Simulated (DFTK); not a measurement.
# InP (P6_3mc) in DFTK: settings compared, part 2 of 2

DFTK 0.8.2.

### Step 4. Equation of state, RPBE

run.jl reads:

```julia
using DFTK
using PseudoPotentialData
using Unitful, UnitfulAtomic
using LinearAlgebra, Printf
include("save.jl")
disable_threading()

lines     = readlines("POSCAR")
lattice   = austrip(1u"Å") * parse(Float64, lines[2]) * hcat([parse.(Float64, split(l)) for l in lines[3:5]]...)
symbols   = vcat([fill(Symbol(s), parse(Int, n)) for (s, n) in zip(split(lines[6]), split(lines[7]))]...)
positions = [parse.(Float64, split(l)[1:3]) for l in lines[9:8+length(symbols)]]
pseudopotentials = PseudoFamily("cp2k.nc.sr.pbe.v0_1.largecore.gth")
elements = Dict(s => ElementPsp(s, pseudopotentials) for s in unique(symbols))
atoms    = [elements[s] for s in symbols]

build_model(lattice, positions; symmetries=true) =
    model_DFT(lattice, atoms, positions;
              functionals=[:gga_x_rpbe, :gga_c_pbe],
              temperature=austrip(0.05u"eV"),
              smearing=Smearing.FermiDirac(),
              symmetries)
Ecut  = 25.0  # hartree
kgrid = [5, 5, 3]
tol   = 1e-6
to_GPa = ustrip(uconvert(u"GPa", 1u"hartree/bohr^3"))

results["points"] = []
for scale in [0.94, 0.96, 0.98, 1.0, 1.02, 1.04, 1.06]
    println("\n=== scale = ", scale)
    model = build_model(cbrt(scale) * lattice, positions)
    basis = PlaneWaveBasis(model; Ecut, kgrid)
    t0 = time()
    scfres = self_consistent_field(basis;
                                   tol,
                                   nbandsalg=AdaptiveBands(model; n_bands_converge=13))
    seconds = time() - t0
    @printf "SCF: %d iterations, %.1f s\n" scfres.n_iter seconds
    forces = compute_forces_cart(scfres)
    stress = compute_stresses_cart(scfres)
    @printf "V = %.5f Å^3  F = %.8f Ha  max force = %.5f eV/Å  p = %.4f GPa\n" ustrip(auconvert(u"Å^3", model.unit_cell_volume)) scfres.energies.total ustrip(auconvert(u"eV/Å", maximum(norm, forces))) (-tr(stress) / 3 * to_GPa)
    push!(results["points"], save_scf!(scfres; forces, stress, d=Dict{String,Any}("seconds" => seconds, "n_matvec" => get(scfres, :n_matvec, 0))))
end

# third-order Birch-Murnaghan fit in x = V^(-2/3)
V = [0.94, 0.96, 0.98, 1.0, 1.02, 1.04, 1.06] * abs(det(lattice))
E = [p["total"] for p in results["points"]]
x = V .^ (-2 / 3)
c = [x .^ 0 x x .^ 2 x .^ 3] \ E
Δ = c[3]^2 - 3c[2] * c[4]
if Δ > 0
    x0 = (-c[3] + sqrt(Δ)) / 3c[4]
    B0 = 4 / 9 * x0^(7 / 2) * (2c[3] + 6c[4] * x0)
    @printf "V0 = %.4f Å^3  B0 = %.2f GPa\n" ustrip(auconvert(u"Å^3", x0^(-3 / 2))) B0 * to_GPa
end
```

POSCAR reads:

```
InP
1.0
    4.1681106533      0.0000000000      0.0000000000
   -2.0840553266      3.6096897115      0.0000000000
    0.0000000000      0.0000000000      6.8399900700
In P
2 2
Direct
    0.3333333333      0.6666666667      0.0001962500
    0.6666666667      0.3333333333      0.5001962500
    0.3333333333      0.6666666667      0.3748047500
    0.6666666667      0.3333333333      0.8748047500
```

The run is started by

```
$ julia --threads=1 run.jl  # save.jl only writes the numbers to a file and isn't shown; printed stress counts tension as positive
```

It converged, with:

```yaml
Equilibrium_volume: "26.43 Å³/atom (rough: see the caveat)"
Bulk_modulus_at_fixed_shape_and_positions: 55 GPa (rough)
```

Energy against volume, from the lowest point:
```tsv
volume (Å³/atom)	energy (meV/atom)
24.184	38.16
24.699	21.70
25.213	10.19
25.728	3.12
26.242	0.00
26.757	0.46
27.272	4.10
```

Caveat: the cutoff is short for these potentials, so energies and forces aren't converged, fitted volumes are rough and the log's stress (off by 3 to 10 GPa or more in trials) isn't used; the cell was scaled at fixed shape and fractional positions, which overstates the stiffness of a crystal with free parameters, most of all of layers and chains; the potentials were made for another functional, which shifts forces and pressure; this set keeps more shells in the core, which shifts pressures and gaps.

### Step 5. Band structure, BJ06

run.jl reads:

```julia
using DFTK
using PseudoPotentialData
using Unitful, UnitfulAtomic
using LinearAlgebra, Printf
using AtomsBase
include("save.jl")
disable_threading()

cell = [[4.1681106533, 0.0, 0.0],
        [-2.0840553266, 3.6096897115, 0.0],
        [0.0, 0.0, 6.83999007]]u"Å"
system = periodic_system([:In => [0.3333333333, 0.6666666667, 0.00019625],
                          :In => [0.6666666667, 0.3333333333, 0.50019625],
                          :P => [0.3333333333, 0.6666666667, 0.37480475],
                          :P => [0.6666666667, 0.3333333333, 0.87480475]],
                         cell; fractional=true)
lattice   = austrip.(hcat(cell_vectors(system)...))
symbols   = atomic_symbol(system, :) .|> Symbol
positions = [lattice \ austrip.(position(system, i)) for i in 1:length(system)]
pseudopotentials = PseudoFamily("cp2k.nc.sr.pbe.v0_1.largecore.gth")
elements = Dict(s => ElementPsp(s, pseudopotentials) for s in unique(symbols))
atoms    = [elements[s] for s in symbols]

build_model(lattice, positions; symmetries=true) =
    model_DFT(lattice, atoms, positions;
              functionals=[:mgga_x_tb09, :lda_c_pw],
              temperature=austrip(0.05u"eV"),
              smearing=Smearing.FermiDirac(),
              symmetries)
Ecut  = 32.0  # hartree
kgrid = [5, 5, 3]
tol   = 1e-6
to_GPa = ustrip(uconvert(u"GPa", 1u"hartree/bohr^3"))

model = build_model(lattice, positions)
basis = PlaneWaveBasis(model; Ecut, kgrid)
display(basis)
scfres = self_consistent_field(basis;
                               tol,
                               nbandsalg=AdaptiveBands(model; n_bands_converge=13))
display(scfres.energies)
@printf "Fermi level: %.6f eV\n" ustrip(auconvert(u"eV", something(scfres.εF, NaN)))
println("Levels at the first k-point (eV): ", round.(ustrip.(auconvert.(u"eV", scfres.eigenvalues[1][1:scfres.n_bands_converge])); digits=4))
save_scf!(scfres)

points = Dict("G" => [0.0, 0.0, 0.0], "A" => [0.0, 0.0, 0.5], "H" => [0.3333333333, 0.3333333333, 0.5], "K" => [0.3333333333, 0.3333333333, 0.0], "L" => [0.5, 0.0, 0.5], "M" => [0.5, 0.0, 0.0])
segments = [("G", "M", 6), ("M", "K", 4), ("K", "G", 7), ("G", "A", 3), ("A", "L", 6), ("L", "H", 4), ("H", "A", 7), ("L", "M", 3), ("K", "H", 3)]
kcoords = vcat([[points[a] + t * (points[b] - points[a]) for t in range(0, 1, n)] for (a, b, n) in segments]...)
bands = compute_bands(scfres, ExplicitKpoints(kcoords); n_bands=15, tol=1e-5)
for (k, ε) in zip(bands.basis.kpoints, bands.eigenvalues)
    @printf "%d %8.4f %8.4f %8.4f " k.spin k.coordinate...
    println(join([@sprintf("%9.4f", e) for e in ustrip.(auconvert.(u"eV", ε .- scfres.εF))]))
end
results["band_energies"] = rows(bands.eigenvalues); results["band_kpoints"] = rows(kcoords)
```

The run is started by

```
$ julia --threads=1 run.jl  # save.jl only writes the numbers to a file and isn't shown; printed stress counts tension as positive
```

The run converged. Its results:

```
Band gap on the k mesh  : 1.59 eV, direct
Band gap along the path : 1.59 eV, direct
```

Levels at the corners of the path, in eV from the valence-band top:
| point | band 5 | band 6 | band 7 | band 8 | band 9 | band 10 | band 11 | band 12 |
| --- | --- | --- | --- | --- | --- | --- | --- | --- |
| Γ | -0.95 | -0.10 | 0.00 | 0.00 | 1.59 | 1.84 | 4.35 | 4.35 |
| M | -3.26 | -2.15 | -1.80 | -0.91 | 2.25 | 3.11 | 3.93 | 5.07 |
| K | -3.65 | -2.38 | -2.38 | -2.17 | 2.90 | 4.87 | 4.87 | 6.40 |
| Γ | -0.95 | -0.10 | 0.00 | 0.00 | 1.59 | 1.84 | 4.35 | 4.35 |
| A | -0.52 | -0.52 | -0.52 | -0.52 | 2.46 | 2.46 | 4.90 | 4.90 |
| L | -1.66 | -1.66 | -1.62 | -1.62 | 2.25 | 2.25 | 3.63 | 3.63 |
| H | -3.04 | -3.04 | -1.32 | -1.32 | 3.01 | 3.01 | 4.94 | 4.94 |
| A | -0.52 | -0.52 | -0.52 | -0.52 | 2.46 | 2.46 | 4.90 | 4.90 |
| L | -1.66 | -1.66 | -1.62 | -1.62 | 2.25 | 2.25 | 3.63 | 3.63 |
| M | -3.26 | -2.15 | -1.80 | -0.91 | 2.25 | 3.11 | 3.93 | 5.07 |
| K | -3.65 | -2.38 | -2.38 | -2.17 | 2.90 | 4.87 | 4.87 | 6.40 |
| H | -3.04 | -3.04 | -1.32 | -1.32 | 3.01 | 3.01 | 4.94 | 4.94 |

Caveat: the program leaves the constant c of mgga_x_tb09 at 1, so the potential is Becke-Johnson's (BJ06) and not Tran and Blaha's, with levels but no total energy; the cutoff is short for these potentials, so energies and forces aren't converged, fitted volumes are rough and the log's stress (off by 3 to 10 GPa or more in trials) isn't used; the program warned that the kinetic-energy density falls under its von Weizsäcker bound, which can give unphysical results; the potentials were made for another functional, which shifts forces and pressure; spin-orbit coupling is left out, which moves the levels of the heavy elements; this set keeps more shells in the core, which shifts pressures and gaps.

### Step 6. Summary

| task | level | potentials or basis | cutoff (eV) | valence electrons | gap on the mesh (eV) |
| --- | --- | --- | --- | --- | --- |
| band structure | PBEsol | SPMS 1.0 (PBE) | 816 | In 13, P 5 | 0.55 |
| band structure | TASK | cp2k.nc.sr.pbe.v0_1.largecore.gth (PBE, GTH, large core) | 871 | In 3, P 5 | 1.52 |
| equation of state | RPBE | cp2k.nc.sr.pbe.v0_1.largecore.gth (PBE, GTH, large core) | 680 | In 3, P 5 | - |
| band structure | BJ06 | cp2k.nc.sr.pbe.v0_1.largecore.gth (PBE, GTH, large core) | 871 | In 3, P 5 | 1.59 |

Alike in all rows: no spin polarisation; cell as given; k mesh 5 × 5 × 3; smearing fermi-dirac 0.05 eV.

Caveats: the potentials were made for another functional, which shifts forces and pressure; spin-orbit coupling is left out, which moves the levels of the heavy elements (some runs); this set keeps more shells in the core, which shifts pressures and gaps (some runs); the program warned that the kinetic-energy density falls under its von Weizsäcker bound, which can give unphysical results (some runs); the cell was scaled at fixed shape and fractional positions, which overstates the stiffness of a crystal with free parameters, most of all of layers and chains (some runs); the program leaves the constant c of mgga_x_tb09 at 1, so the potential is Becke-Johnson's (BJ06) and not Tran and Blaha's, with levels but no total energy (some runs).

Absolute energies hang on the potentials; compare differences alone.
